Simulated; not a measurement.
**BaTiO₃: Electric field gradients**

The cell is an entry of the Crystallography Open Database (COD), its atoms then relaxed with PBE in this cell.

```
Ba Ti O
1.0
     2.82767    1.63255    2.31773
    -2.82767    1.63255    2.31773
     0.00000   -3.26511    2.31773
Ba Ti O
1 1 3
Direct
  0.99805 0.99805 0.99805
  0.48636 0.48636 0.48636
  0.51010 0.51010 0.01669
  0.01669 0.51010 0.51010
  0.51010 0.01669 0.51010
```

Atoms are numbered from 1 in the order listed; like atoms form one site, named after its first atom.

All values are calculated (DFT, LDA, plane waves and PAW, scalar-relativistic, 420 eV cutoff, Γ-centred 8×8×8 k-points, Fermi–Dirac smearing 0.02 eV), not measured.

C_Q = eQV_zz/h, which is 24.18 MHz for Q = 1 b and V_zz = 10²¹ V/m²; η = (V_xx − V_yy)/V_zz.

137Ba: I = 3/2, Q = 236.0 mb; ⁴⁷Ti: I = 5/2, Q = 302.0 mb; O-17: I = 5/2, Q = -25.58 mb. Q values from Pyykkö, Mol. Phys. 116, 1328 (2018).

(1) Which values are expected at the nuclei?

## Answers

(1) 

| site | atoms (order as listed) | first shell | V_zz (10²¹ V/m²) | η | C_Q (MHz) |
| --- | --- | --- | --- | --- | --- |
| Ba | 1 | 12 O at 2.77–2.90 Å | 0.29 | 0.00 | 1.67 |
| Ti | 2 | 6 O at 1.88–2.13 Å | 1.10 | 0.00 | 8.00 |
| O | 3, 4, 5 | 2 Ti at 1.88–2.13 Å, angle 172°; also 4 Ba at 2.77–2.90 Å | 1.94 | 0.01 | -1.20 |

An axis of threefold or higher order runs through Ba and Ti, so V_zz lies along it and η is zero. At O V_zz points along the line of its two bonds (within 4°).

At this cell the LDA pressure is -7 GPa, so with LDA the cell would shrink if it were relaxed. Without spin–orbit coupling (the program notes it for Ba) the gradients can shift by some per cent, and by up to a factor of two, as the program warns.

The run took 14 s of wall time (14 s of CPU time) and 0.53 GiB at its peak, on 1 thread of Intel Xeon Platinum 8488C (Sapphire Rapids) (x86_64; 16 cores open to the job, memory cap 3.0 GiB, no GPU), a shared host with a load of 0.4 a core.
